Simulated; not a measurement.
**What DFT gives for AlAgSe₂**

```
Ag Se Al
1.0
     0.00000    6.02968    0.00000
     6.02968    0.00000    0.00000
     3.01484    3.01484   -5.44149
Ag Se Al
2 4 2
Direct
  0.00000 0.00000 0.00000
  0.75000 0.25000 0.50000
  0.37500 0.39500 0.75000
  0.60500 0.12500 0.25000
  0.87500 0.85500 0.75000
  0.14500 0.62500 0.25000
  0.50000 0.50000 0.00000
  0.25000 0.75000 0.50000
```

Method: PBEsol, no spin polarisation; PAW, plane waves to 420 eV, 5×5×5 Γ-centred mesh, fermi-dirac occupations (width 0.0905 eV), atoms fixed.

(1) Which element gives electrons and which takes them?

(2) Metal or insulator? Give the gap.

(3) Where is the largest force?

(4) Is it stable against the elements?

Origin: a database entry at a rescaled volume.

Results:

(1) Bader charges in e: Al +2.05, Ag +0.25, Se -1.15. In the mean Al gives up most and Se takes most.

(2) The gap is 0.78 eV, direct at the points sampled. A semilocal functional usually gives too small a gap.

(3) The largest is on Se3 (and as large on other atoms): 0.57 eV/Å, components (0.57, 0.00, 0.00). It makes 56° with the line to a nearest neighbour, Al7 at 2.46 Å.

(4) -0.55 eV an atom against the elements' usual phases (free molecules for gases, crystals otherwise, with no correction for O₂ or N₂), so it is bound against them; other compounds may still compete. Relaxing would lower it.

Run time: the run behind this (8 atoms in its input) needed 2.3 min (wall time) on one thread (processor not recorded). The program was a development build.
